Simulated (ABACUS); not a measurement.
## MnN under changes of volume

One of the cells (9.657 Å³/atom); the others are scaled copies at fixed shape and fractional positions:

```
Mn N
1.0
     0.00000    2.12948    2.12948
     2.12948    0.00000    2.12948
     2.12948    2.12948    0.00000
Mn N
1 1
Direct
  0.00000 0.00000 0.00000
  0.75000 0.75000 0.75000
```

Measurements of this composition are mostly on another form, of space group No. 139.

| Property | Result |
| --- | --- |
| Program | ABACUS 3.10.1 |
| Functional | PBE |
| Potentials or basis | PseudoDojo NC SR 0.4.1 PBE standard |
| Cutoff | 1320 eV |
| Density cutoff | 5279 eV |
| Basis | plane waves |
| k mesh | 11 × 11 × 11 |
| Occupations | fermi-dirac, width 0.05 eV |
| Spin | collinear spin, ferromagnetic start |
| Starting moments | [4.0, 0.0] μB |

```tsv
volume (Å³/atom)	energy over the lowest point (meV/atom)	pressure (GPa)	moment (μB per cell)
9.088	47.74	21.5	0.92
9.278	?	?	?
9.467	10.23	9.7	1.12
9.657	2.01	4.2	1.15
9.846	0.00	-0.7	1.19
10.035	3.42	-5.0	1.23
```

Question: What does the run at 9.278 Å³/atom give?

Answer: Energy over the lowest point 25.42 meV/atom; pressure 15.6 GPa; moment 1.07 μB per cell.

Worked out: A Birch-Murnaghan fit of order 3 (a polynomial in V^(-2/3)) to the other rows has its minimum at 9.82 Å³/atom with B0 = V·E''(V) = 245 GPa and B' = 4.4. It gives 25.15 meV/atom at 9.278 Å³/atom, against the run's 25.42, and -dE/dV = 15.7 GPa, against 15.6. A parabola through the other rows of the moment, of slope 0.467 μB per Å³/atom there, gives 1.02 μB, against the run's 1.07.

Energies are extrapolated to zero smearing.

Caveats: the moment fell far below its start of 4 μB, so a state of higher moment may lie lower in energy; a cell with one magnetic atom can't hold antiferromagnetic order, which such compounds often take.

Run times: 6 timed runs behind this (PBE equation of state; inputs of 2 atoms) took 12 to 17 s of wall time each (median 12 s), on 4 MPI ranks of AMD EPYC 9R14 (Zen 4). Launch command: `OMP_NUM_THREADS=1 mpirun -np 4 abacus > log`. The hosts were shared with other jobs.
